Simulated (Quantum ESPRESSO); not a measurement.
The system is CdCl2.

```
CELL_PARAMETERS angstrom
1.92500 1.11140 5.82000
-1.92500 1.11140 5.82000
0.00000 -2.22280 5.82000
ATOMIC_POSITIONS crystal
Cd 0.00000 0.00000 0.00000
Cl 0.75000 0.75000 0.75000
Cl 0.25000 0.25000 0.25000
```

Base run:

- Program: Quantum ESPRESSO 7.5
- Functional: PBEsol
- Potentials or basis: GBRV 1.5 PBEsol
- Cutoff: 612 eV
- Density cutoff: 4898 eV
- k mesh: 4 × 4 × 4, shifted
- Occupations: fermi-dirac, width 0.05 eV
- Spin: no spin polarisation

Its results: pressure -1.1 GPa; largest force 0.282 eV/Å.

Question: The run is repeated on the same cell with these changes: k mesh from 4 × 4 × 4, shifted to 2 × 2 × 2, shifted. What comes out?

Answer: Pressure 0.8 GPa; largest force 0.221 eV/Å.

Caveats: some runs use coarse meshes; the cell's inner coordinates are idealised or old, which leaves forces on the atoms.

Time and hardware: of two timed runs behind this (inputs of 3 atoms), the shorter needed 4.9 min of wall time and the longer 14 min, on one thread of Intel Xeon at 2.5 GHz (Skylake/Cascade Lake). The hosts were shared, so the times are rough.
